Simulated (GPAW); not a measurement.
# HfC (Fm-3m) in GPAW: further runs

Aim: see how the results for HfC move with the level of theory and the settings. Levels: PBE, rSCAN+D3(BJ). Tasks: equation of state.

Program: GPAW 26.7.0. These are calculated values, not measurements. Logs are shortened: lines on timing, memory, paths and dates and some standing lists are left out, and cuts for length are marked. The log counts tension as positive stress, the text compression.

**1. Starting point**

It takes space group Fm-3m (No. 225, cubic). The conventional cell has a = 4.650 Å, b = 4.650 Å, c = 4.650 Å, α = 90.00°, β = 90.00°, γ = 90.00°. Hf (site symmetry m-3m) has 6 C at 2.33 Å as nearest neighbours. C (site symmetry m-3m) has 6 Hf at 2.33 Å as nearest neighbours.

**2. Equation of state, PBE**

run.py reads:

```python
from ase.eos import EquationOfState
from ase.io import Trajectory
from ase.spacegroup import crystal
from ase.units import GPa
from gpaw import GPAW, PW, setup_paths

setup_paths.insert(0, '.')

# Hf 4b
# C 4a
atoms = crystal(['Hf', 'C'],
                basis=[[0.5, 0.0, 0.0],
                       [0.0, 0.0, 0.0]],
                spacegroup=225, setting=1,  # Fm-3m
                cellpar=[4.65, 4.65, 4.65, 90.0, 90.0, 90.0],
                primitive_cell=True)

traj = Trajectory('eos.traj', 'w')
volumes, energies = [], []
for x in [0.94, 0.96, 0.98, 1.0, 1.02, 1.04, 1.06]:
    a = atoms.copy()
    a.set_cell(atoms.cell * x**(1 / 3), scale_atoms=True)
    calc = GPAW(mode=PW(800),
                xc='PBE',
                kpts={'size': (8, 8, 8), 'gamma': True},
                occupations={'name': 'fermi-dirac', 'width': 0.05},
                nbands=18,
                convergence={'density': 1e-05, 'energy': 1e-05},
                maxiter=150,
                txt=f'eos-{x:.2f}.txt')
    a.calc = calc
    energies.append(a.get_potential_energy(force_consistent=True))
    volumes.append(a.get_volume())
    p = -a.get_stress()[:3].mean() / GPa
    calc.write(f'eos-{x:.2f}.gpw')
    traj.write(a)
    print(f'{x:.2f} {volumes[-1]:10.4f} A^3 {energies[-1]:14.6f} eV {p:9.3f} GPa', flush=True)

v0, e0, B = EquationOfState(volumes, energies, eos='birchmurnaghan').fit()
print(f'V0 = {v0:.4f} A^3, E0 = {e0:.6f} eV, B0 = {B / GPa:.2f} GPa')
```

Potentials or basis: PAW data sets generated in the run's folder for this functional, pw.

Started as:

```bash
gpaw-setup -f PBE C Hf
OMP_NUM_THREADS=1 python run.py
```

The log of the run:

```text
__  _  _
 | _ |_)|_||  |
 |__||  | ||/\| - 26.7.0

Input parameters:
  mode=PW(ecut=800.0),
  convergence={'density': 1e-05, 'energy': 1e-05},
  kpts=MonkhorstPack(size=(8, 8, 8), gamma=True),
  maxiter=150,
  nbands=18,
  occupations=Occupations(name='fermi-dirac', width=0.05),
  xc=XC(name='PBE')

Diagonalizing LCAO Hamiltonian
Converting LCAO to pw mode

              Hf

       C

Atoms  # Å, Bohr magnetons
|   | symbol |        x |        y |        z |    initial magnetic moments |
|---|--------|----------|----------|----------|-----------------------------|
| 0 |     Hf | 2.277538 | 2.277538 | 2.277538 | ( 0.0000,  0.0000,  0.0000) |
| 1 |      C | 0.000000 | 0.000000 | 0.000000 | ( 0.0000,  0.0000,  0.0000) |

Unit cell  # Å
| periodic |        x |        y |        z |  lengths |    angles |
|----------|----------|----------|----------|----------|-----------|
|      yes | 0.000000 | 2.277538 | 2.277538 | 3.220925 | 60.000000 |
|      yes | 2.277538 | 0.000000 | 2.277538 | 3.220925 | 60.000000 |
|      yes | 2.277538 | 2.277538 | 0.000000 | 3.220925 | 60.000000 |

Number of symmetries: 48
Symmetry operations  # r_c * U_cc + t_c -> r_c
|    | kind |            matrix            |
|----|------|------------------------------|
|  0 |  σ   |  1, 0, 0,  1, 0,-1,  1,-1, 0 |
|  1 |  C2  |  1, 0, 0,  1,-1, 0,  1, 0,-1 |
|  2 |  E   |  1, 0, 0,  0, 1, 0,  0, 0, 1 |
|  3 |  σ   |  1, 0, 0,  0, 0, 1,  0, 1, 0 |
|  4 |  C4  |  1, 0,-1,  1, 0, 0,  1,-1, 0 |
|  5 |  S6  |  1, 0,-1,  1,-1, 0,  1, 0, 0 |
|  6 |  σ   |  1, 0,-1,  0, 1,-1,  0, 0,-1 |
|  7 |  C3  |  1, 0,-1,  0, 0,-1,  0, 1,-1 |
|  8 |  S6  |  1,-1, 0,  1, 0, 0,  1, 0,-1 |
|  9 |  C4  |  1,-1, 0,  1, 0,-1,  1, 0, 0 |
| 10 |  C3  |  1,-1, 0,  0,-1, 1,  0,-1, 0 |
| 11 |  σ   |  1,-1, 0,  0,-1, 0,  0,-1, 1 |
| 12 |  σ   |  0, 1, 0,  1, 0, 0,  0, 0, 1 |
| 13 |  C4  |  0, 1, 0,  0, 1,-1, -1, 1, 0 |
| 14 |  C3  |  0, 1, 0,  0, 0, 1,  1, 0, 0 |
| 15 |  S6  |  0, 1, 0, -1, 1, 0,  0, 1,-1 |
| 16 |  C2  |  0, 1,-1,  1, 0,-1,  0, 0,-1 |
| 17 |  σ   |  0, 1,-1,  0, 1, 0, -1, 1, 0 |
| 18 |  S4  |  0, 1,-1,  0, 0,-1,  1, 0,-1 |
| 19 |  C4  |  0, 1,-1, -1, 1, 0,  0, 1, 0 |
| 20 |  C3  |  0, 0, 1,  1, 0, 0,  0, 1, 0 |
| 21 |  σ   |  0, 0, 1,  0, 1, 0,  1, 0, 0 |
| 22 |  S6  |  0, 0, 1,  0,-1, 1, -1, 0, 1 |
| 23 |  C4  |  0, 0, 1, -1, 0, 1,  0,-1, 1 |
| 24 |  S4  |  0, 0,-1,  1, 0,-1,  0, 1,-1 |
| 25 |  C3  |  0, 0,-1,  0, 1,-1,  1, 0,-1 |
| 26 |  C2  |  0, 0,-1,  0,-1, 0, -1, 0, 0 |
| 27 |  S6  |  0, 0,-1, -1, 0, 0,  0,-1, 0 |
| 28 |  S4  |  0,-1, 1,  1,-1, 0,  0,-1, 0 |
| 29 |  C4  |  0,-1, 1,  0, 0, 1, -1, 0, 1 |
| 30 |  C2  |  0,-1, 1,  0,-1, 0,  1,-1, 0 |
| 31 |  σ   |  0,-1, 1, -1, 0, 1,  0, 0, 1 |
| 32 |  C3  |  0,-1, 0,  1,-1, 0,  0,-1, 1 |
| 33 |  S6  |  0,-1, 0,  0, 0,-1, -1, 0, 0 |
| 34 |  S4  |  0,-1, 0,  0,-1, 1,  1,-1, 0 |
| 35 |  C2  |  0,-1, 0, -1, 0, 0,  0, 0,-1 |
| 36 |  C2  | -1, 1, 0,  0, 1, 0,  0, 1,-1 |
| 37 |  S6  | -1, 1, 0,  0, 1,-1,  0, 1, 0 |
| 38 |  S4  | -1, 1, 0, -1, 0, 1, -1, 0, 0 |
| 39 |  C3  | -1, 1, 0, -1, 0, 0, -1, 0, 1 |
| 40 |  S6  | -1, 0, 1,  0, 0, 1,  0,-1, 1 |
| 41 |  C2  | -1, 0, 1,  0,-1, 1,  0, 0, 1 |
| 42 |  C3  | -1, 0, 1, -1, 1, 0, -1, 0, 0 |
| 43 |  S4  | -1, 0, 1, -1, 0, 0, -1, 1, 0 |
| 44 |  C2  | -1, 0, 0,  0, 0,-1,  0,-1, 0 |
| 45 |  i   | -1, 0, 0,  0,-1, 0,  0, 0,-1 |
| 46 |  σ   | -1, 0, 0, -1, 1, 0, -1, 0, 1 |
| 47 |  C2  | -1, 0, 0, -1, 0, 1, -1, 1, 0 |

BZ-sampling:
  Number of BZ points: 512
  Number of IBZ points: 29

  Monkhorst-Pack size: [8, 8, 8]
  Monkhorst-Pack shift: [0.0625, 0.0625, 0.0625]

K-points  # in reciprocal-cell coordinates
|     |                                coordinates |     weight |
|-----|--------------------------------------------|------------|
|   0 | (  0.00000000,   0.00000000,   0.00000000) | 0.00195312 |
|   1 | (  0.12500000,   0.12500000,   0.00000000) | 0.01171875 |
|   2 | (  0.12500000,   0.12500000,   0.12500000) | 0.01562500 |
|   3 | (  0.25000000,   0.12500000,   0.12500000) | 0.02343750 |
|   4 | (  0.25000000,   0.25000000,   0.00000000) | 0.01171875 |
|   5 | (  0.25000000,   0.25000000,   0.12500000) | 0.04687500 |
|   6 | (  0.25000000,   0.25000000,   0.25000000) | 0.01562500 |
|   7 | (  0.37500000,   0.25000000,  -0.37500000) | 0.04687500 |
|   8 | (  0.37500000,   0.25000000,   0.12500000) | 0.04687500 |
|   9 | (  0.37500000,   0.25000000,   0.25000000) | 0.04687500 |
| ... |                                            |            |
|  28 | (  0.50000000,   0.50000000,   0.50000000) | 0.00781250 |

Plane wave coefficients: 1243
Cutoff: 800.0 eV

Spin-components: 1 (collinear spins)
Bands:           18
Projectors:      11
Spin-degeneracy: 2
Datatype:        complex128

Parallelization:
  kpt:    1
  domain: 1
  band:   1

Density:
  Valence electrons: 16.0
  Components: 1
  Grid points: [24 24 24]
  Charge: 0.0  # |e|

Potential:
  Grid points: [24 24 24]

species:
  Hf:
    name:    Hafnium
    Z:       72.0
    valence: 12
    core:    60
    charge:  0.0  # [|e|]
    compensation charges:
      type: gauss
      rc: 0.41  # [Å]
      lmax: 2
    cutoffs:
      filter: 2.36  # [Å]
      core: 4.02  # [Å]
    projectors
    | kind |    occ | energy [eV] | rcut [Å] |
    |------|--------|-------------|----------|
    |   5s |  2.000 |     -66.831 |    1.397 |
    |   6s |  2.000 |      -5.097 |    1.397 |
    |   5p |  6.000 |     -35.599 |    1.307 |
    |   6p |  0.000 |      -1.401 |    1.307 |
    |   5d |  2.000 |      -2.699 |    1.334 |
    |    d |        |      24.513 |    1.334 |

    Using partial waves for Hf as LCAO basis

  C:
    name:    Carbon
    Z:       6.0
    valence: 4
    core:    2
    charge:  0.0  # [|e|]
    compensation charges:
      type: gauss
      rc: 0.20  # [Å]
      lmax: 2
    cutoffs:
      filter: 1.14  # [Å]
      core: 1.14  # [Å]
    projectors
    | kind |    occ | energy [eV] | rcut [Å] |
    |------|--------|-------------|----------|
    |   2s |  2.000 |     -13.751 |    0.635 |
    |   2p |  2.000 |      -5.285 |    0.635 |
    |    s |        |      13.461 |    0.635 |
    |    p |        |      21.927 |    0.635 |
    |    d |        |       0.000 |    0.635 |

    Using partial waves for C as LCAO basis

Reference energy: -410913.745829  # eV

eigensolver:
  PPCG
  Converge bands: occupied
  niter=2

density mixing:
  MSR1-Mixer
  Pratt-step length: 0.05
  Maximum mixing coefficient: 0.75
  Old densities: 10
  SVD Regularization: 0.005
  Good broyden scale: 1.0
  Trust region scale: 1.0
  Backstep threshold: 4.0
  History deletion threshold: 6.0
  Fourier metric: weight=20.0, sigma=0.015

occupation numbers:
  Fermi-Dirac:
    width: 0.0500  # eV

poisson solver:
  ecut: 6400.0  # eV

xc functional:
  name: PBE with 2 nearest neighbor stencil

convergence criteria:
- Maximum integral of absolute [dens]ity change: 1e-05 electrons / valence electron
- Maximum [total energy] change in last 3 cyles: 1e-05 eV / valence electron
- Maximum integral of absolute [eigenst]ate change: 4e-08 eV^2 / valence electron
maximum number of iterations: 150

SCF iterations
|iter     | |      energy | eigst |  dens |
|---------|-|-------------|-------|-------|
|iter:   1| |  -20.361507 | -0.33 |       |
|iter:   2| |  -19.785498 | -2.55 | -0.81 |
|iter:   3| |  -18.460566 | -1.50 | -0.88 |
|iter:   4| |  -18.477402 | -3.30 | -1.60 |
|iter:   5| |  -18.488995 | -3.38 | -1.83 |
|iter:   6| |  -18.488980 | -5.56 | -3.17 |
|iter:   7| |  -18.488980c| -6.71 | -3.68 |
|iter:   8| |  -18.488980c| -7.55c| -4.22 |
|iter:   9| |  -18.488980c| -9.24c| -5.41c|

Converged in 9 steps
Energy contributions relative to reference atoms: (reference = -410913.745829)

Energy contributions:
  Kinetic:          31.934660
  Coulomb:         -30.704435
  Zero:             -0.374901
  External:          0.000000
  Xc:              -19.342955
  Entropy:          -0.002698
  Spinorbit:         0.000000
  ----------------------------
  Free energy:     -18.490329
  Extrapolated:    -18.488980

dipole moment: (-9.047959, -9.047959, -9.047959)  # |e|*Ang

Fermi level: 11.737
Eigenvalues  # (at kpt = [0.000, 0.000, 0.000])
| band index |      eig [eV] | occ [0-2] |
|------------|---------------|-----------|
|          0 |       -48.871 |     2.000 |
|          1 |       -17.518 |     2.000 |
|          2 |       -17.518 |     2.000 |
|          3 |       -17.518 |     2.000 |
|          4 |        -0.804 |     2.000 |
|          5 |        12.857 |     0.000 |
|          6 |        12.857 |     0.000 |
|          7 |        12.857 |     0.000 |
|          8 |        13.194 |     0.000 |
|          9 |        13.194 |     0.000 |
|         10 |        13.194 |     0.000 |
|         11 |        15.374 |     0.000 |
|         12 |        15.374 |     0.000 |
|        ... |               |           |
|         17 |        37.363 |     0.000 |

No gap
No difference between direct/indirect transitions

Stress tensor  # eV/Ang^3
|         x |         y |         z |
|-----------|-----------|-----------|
| -0.115097 |  0.000000 |  0.000000 |
|  0.000000 | -0.115097 |  0.000000 |
|  0.000000 |  0.000000 | -0.115097 |

# Writing to eos-0.94.gpw (mode='')
```

Run time: 74 s. Hardware: 1 thread of INTEL XEON PLATINUM 8581C at 2.10GHz (Emerald Rapids), shared host; peak memory 0.25 GiB.

Results:

```
Equilibrium volume                      : 12.64 Å³/atom
Bulk modulus                            : 239 GPa
Pressure derivative of the bulk modulus : 4.1
```

Energy against volume, from the lowest point:
```csv
volume (Å³/atom),energy (meV/atom)
11.814,45.35
12.065,21.11
12.317,6.29
12.568,0.00
12.819,1.41
13.071,9.78
13.322,24.46
```

Spin-orbit coupling is left out, which matters for the levels of Hf. PBE usually gives volumes a little too large and moduli too small.

**3. Equation of state, rSCAN+D3(BJ)**

Changes to run.py since step 2:

```diff
@@ -1 +1,2 @@
+from ase.calculators.mixing import SumCalculator
 from ase.eos import EquationOfState
@@ -4,5 +5,4 @@
 from ase.units import GPa
-from gpaw import GPAW, PW, setup_paths
-
-setup_paths.insert(0, '.')
+from dftd3.ase import DFTD3
+from gpaw import GPAW, PW
 
@@ -23,3 +23,3 @@
     calc = GPAW(mode=PW(800),
-                xc='PBE',
+                xc='MGGA_X_RSCAN+MGGA_C_RSCAN',
                 kpts={'size': (8, 8, 8), 'gamma': True},
@@ -30,4 +30,4 @@
                 txt=f'eos-{x:.2f}.txt')
-    a.calc = calc
-    energies.append(a.get_potential_energy(force_consistent=True))
+    a.calc = SumCalculator([calc, DFTD3(method='rscan', damping='d3bj')])
+    energies.append(a.get_potential_energy())
     volumes.append(a.get_volume())
```

Potentials or basis: GPAW PAW data sets (gpaw-data 1.2.1), pw.

Started as:

```bash
OMP_NUM_THREADS=1 python run.py
```

It took 3.6 min on 1 thread of INTEL XEON PLATINUM 8581C at 2.10GHz (Emerald Rapids), shared host; peak memory 0.78 GiB.

The run converged. Its results:

* Equilibrium volume: 12.36 Å³/atom (rough: see the caveat)
* Bulk modulus: 258 GPa (rough)

Energy against volume, from the lowest point:
```
volume (Å³/atom)  energy (meV/atom)
          11.814              20.49
          12.065               5.62
          12.317               0.00
          12.568               2.77
          12.819              13.10
          13.071              30.23
          13.322              53.53
```

Caveat: the PAW data sets were made with another functional, which shifts forces and pressure a little. Spin-orbit coupling is left out, which matters for the levels of Hf.
